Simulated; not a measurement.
Input and command of a calculation (plane waves; scalar-relativistic PAW potentials unless the input names others):

```yaml
crystal:
  lattice:
    - [0.0, 3.2779651807, 3.2779651807]
    - [3.2779651807, 0.0, 3.2779651807]
    - [3.2779651807, 3.2779651807, 0.0]
  atoms:
    - { symbol: Fe, position: [0.75, 0.75, 0.75], spin: 3.27 }
    - { symbol: Fe, position: [0.5, 0.5, 0.5], spin: 3.27 }
    - { symbol: Ni, position: [0.125, 0.125, 0.625], spin: 0.68 }
    - { symbol: Ni, position: [0.125, 0.625, 0.125], spin: 0.68 }
    - { symbol: Ni, position: [0.625, 0.125, 0.125], spin: 0.68 }
    - { symbol: Ni, position: [0.125, 0.125, 0.125], spin: 0.68 }
basis:
  ecutwfc: 420
kpoints:
  mp_grid: { grid: [10, 10, 10] }
hamiltonian:
  xc: pbe
scf:
  occupations: { method: gaussian, width: 1.0 }
  max_iter: 100
output:
  forces: true
  eigenvalues: true
  stress: true
magnetization:
  spin_polarized: true
```

```bash
dft run input.yaml --threads 1 --pin off --max-ram 2560MiB --backend cpu --events-out ev --progress --plain --runs-dir out
```

Abridged log:
```
Basis set: ecut = 420 eV, 1411 PW (Γ), exchange–correlation on 64×64×64 points (8 copies of the dense FFT grid, shifted against one another)
Bands: 72, of which v1, the nominal top of the filled ones, is band 52 counted from 1 (51 counted from 0)
Symmetry: 48 space group operations
k-points: 47 of 1000
SCF iter   1: F=—  HF=-32317.924489 eV  |F-HF|=—  |Δ(HF+E_count)|=         —  Δρ=5.77e-2 (↑5.77e-2 ↓3.91e-2) dr2=4.03e0  dr2_m=1.93e-1  M=7.540 μB ∫|m|=7.855 μB  β_m=0.30  ethr=3.10e-3  ⟨swp⟩=4.9  Hψ=20625  notcnv=0
Mixer restart at iter 1: flushing history
spin=Collinear: Kerker preconditioning applied to the charge; magnetization (m = ρ↑ − ρ↓) channel mixes plain (no charge-response kernel on spin).
SCF iter   2: F=—  HF=-32317.044555 eV  |F-HF|=—  |Δ(HF+E_count)|=   8.80e-1  Δρ=2.83e-2 (↑1.70e-2 ↓2.83e-2) dr2=1.41e0  dr2_m=1.12e-1  M=7.561 μB ∫|m|=7.929 μB  β_m=0.32  ethr=3.10e-3  ⟨swp⟩=2.0  Hψ=10582  notcnv=0
SCF iter   3: F=—  HF=-32318.568611 eV  |F-HF|=—  |Δ(HF+E_count)|=    1.52e0  Δρ=2.37e-2 (↑1.11e-2 ↓2.37e-2) dr2=8.39e-1  dr2_m=9.78e-2  M=7.438 μB ∫|m|=7.856 μB  β_m=0.59  ethr=1.35e-3  ⟨swp⟩=1.0  Hψ=6768  notcnv=0
SCF iter   4: F=—  HF=-32320.809822 eV  |F-HF|=—  |Δ(HF+E_count)|=    2.24e0  Δρ=3.01e-2 (↑1.39e-2 ↓3.01e-2) dr2=1.29e0  dr2_m=5.23e-2  M=7.109 μB ∫|m|=7.627 μB  β_m=0.41  ethr=8.07e-4  ⟨swp⟩=2.0  Hψ=9574  notcnv=0
SCF iter   5: F=—  HF=-32321.073312 eV  |F-HF|=—  |Δ(HF+E_count)|=   2.63e-1  Δρ=9.21e-3 (↑5.09e-3 ↓9.21e-3) dr2=8.26e-2  dr2_m=1.52e-2  M=6.915 μB ∫|m|=7.465 μB  β_m=0.60  ethr=8.07e-4  ⟨swp⟩=2.0  Hψ=9146  notcnv=0  defer=43
SCF iter   6: F=—  HF=-32321.132153 eV  |F-HF|=—  |Δ(HF+E_count)|=   5.88e-2  Δρ=5.32e-3 (↑4.40e-3 ↓5.32e-3) dr2=9.71e-3  dr2_m=1.12e-2  M=6.770 μB ∫|m|=7.335 μB  β_m=0.80  ethr=7.95e-5  ⟨swp⟩=2.0  Hψ=11245  notcnv=0  defer=19
SCF iter   7: F=—  HF=-32321.140990 eV  |F-HF|=—  |Δ(HF+E_count)|=   8.84e-3  Δρ=1.21e-3 (↑6.09e-4 ↓1.21e-3) dr2=1.08e-3  dr2_m=4.23e-4  M=6.704 μB ∫|m|=7.280 μB  β_m=0.90  ethr=9.33e-6  ⟨swp⟩=2.0  Hψ=10400  notcnv=0  defer=8
SCF iter   8: F=—  HF=-32321.141459 eV  |F-HF|=—  |Δ(HF+E_count)|=   4.69e-4  Δρ=2.23e-3 (↑1.16e-3 ↓2.23e-3) dr2=5.63e-3  dr2_m=2.17e-4  M=6.702 μB ∫|m|=7.277 μB  β_m=0.95  ethr=1.04e-6  ⟨swp⟩=2.2  Hψ=10948  notcnv=0  defer=4  recentre
SCF iter   9: F=—  HF=-32321.141805 eV  |F-HF|=—  |Δ(HF+E_count)|=   3.46e-4  Δρ=3.87e-4 (↑3.87e-4 ↓3.15e-4) dr2=1.14e-4  dr2_m=3.96e-5  M=6.695 μB ∫|m|=7.271 μB  β_m=0.98  ethr=1.04e-6  ⟨swp⟩=2.0  Hψ=9734  notcnv=0  defer=9
SCF iter  10: F=—  HF=-32321.141889 eV  |F-HF|=—  |Δ(HF+E_count)|=   8.40e-5  Δρ=1.82e-4 (↑1.75e-4 ↓1.82e-4) dr2=4.98e-5  dr2_m=7.70e-7  M=6.694 μB ∫|m|=7.270 μB  β_m=0.73  ethr=1.10e-7  ⟨swp⟩=2.0  Hψ=11658  notcnv=0  defer=9
SCF iter  11: F=—  HF=-32321.141876 eV  |F-HF|=—  |Δ(HF+E_count)|=   1.33e-5  Δρ=3.24e-5 (↑2.41e-5 ↓3.24e-5) dr2=1.15e-6  dr2_m=7.04e-8  M=6.693 μB ∫|m|=7.269 μB  β_m=0.86  ethr=4.79e-8  ⟨swp⟩=2.1  Hψ=9791  notcnv=0  defer=9
SCF iter  12: F=—  HF=-32321.141876 eV  |F-HF|=—  |Δ(HF+E_count)|=   2.98e-7  Δρ=5.81e-6 (↑3.75e-6 ↓5.81e-6) dr2=4.37e-8  dr2_m=4.36e-9  M=6.693 μB ∫|m|=7.269 μB  β_m=0.93  ethr=1.10e-9  ⟨swp⟩=2.1  Hψ=11763  notcnv=0  defer=9
SCF iter  13: F=-32321.141876 eV  HF=-32321.141876 eV  |F-HF|=8.05e-9  |Δ(HF+E_count)|=   1.66e-8  Δρ=3.34e-6 (↑2.06e-6 ↓3.34e-6) dr2=1.30e-8  dr2_m=1.12e-9  M=6.693 μB ∫|m|=7.269 μB  ethr=4.20e-11  ⟨swp⟩=7.8  Hψ=30676  notcnv=0
SCF 1 converged in 13 iterations: F = -32321.141876 eV  dr2 = 1.30e-8
SCF converged after 13 iterations
Magnetization: 6.6927 μB (55.3463 up, 48.6537 down)
Absolute magnetization: 7.2702 μB (∫|ρ↑−ρ↓|, with the PAW one-centre terms)
Spin contamination: 0.4726 ħ² per cell (⟨S²⟩ above its minimum at these occupations)
Per-site moments (μB) at R_I (Å): [(2.71499129, 1.12115237), (2.71499129, 1.12115237), (0.36950461, 0.95612195), (0.36950461, 0.95612195), (0.36950461, 0.95612195), (0.36950461, 0.95612195)]
Free energy (F): -32321.141876 eV
Harris-Foulkes:  -32321.141876 eV  (|F-HF|=8.05e-9)
Internal energy: -32317.070331 eV  (E = F + TS)
E sigma→0 (E₀):  -32319.106103 eV
Entropy (-TS):   -4.071545 eV (-678.591 meV/atom)
Fermi energy:    17.326466 eV
--- Forces (eV/Å), atoms counted from 1 ---
  atom   1  Fe     0.00000000     0.00000000     0.00000000
  atom   2  Fe     0.00000000     0.00000000     0.00000000
  atom   3  Ni     0.00000000     0.00000000     0.00000000
  atom   4  Ni     0.00000000     0.00000000     0.00000000
  atom   5  Ni     0.00000000     0.00000000     0.00000000
  atom   6  Ni     0.00000000     0.00000000     0.00000000
--- Stress (GPa, compression-positive) ---
        2.926194       0.000000       0.000000
        0.000000       2.926194       0.000000
        0.000000       0.000000       2.926194
  P = ⅓ Tr σ = 2.9262 GPa (29.262 kbar)
```

Problem. What should be changed?

Solution. The fault is a smearing of electronvolts (scf.occupations: {"method": "gaussian", "width": 0.1} → {"method": "gaussian", "width": 1.0}, the first being the value of the sound run). Setting it back cures it. The run converged all the same, with an energy at zero smearing 17.61 meV/atom above the reference's, pressure 2.93 GPa, largest force 0.000 eV/Å, no gap on the mesh, so convergence alone doesn't show that an input is right. A reference run on usual settings, whose relaxation ended at this geometry, converged, and the end of its own relaxation has pressure 0.00 GPa, largest force 0.000 eV/Å, no gap on the mesh.

The run took 56 s on 1 thread of Arm Neoverse V2, on a shared host, peak memory 0.64 GiB.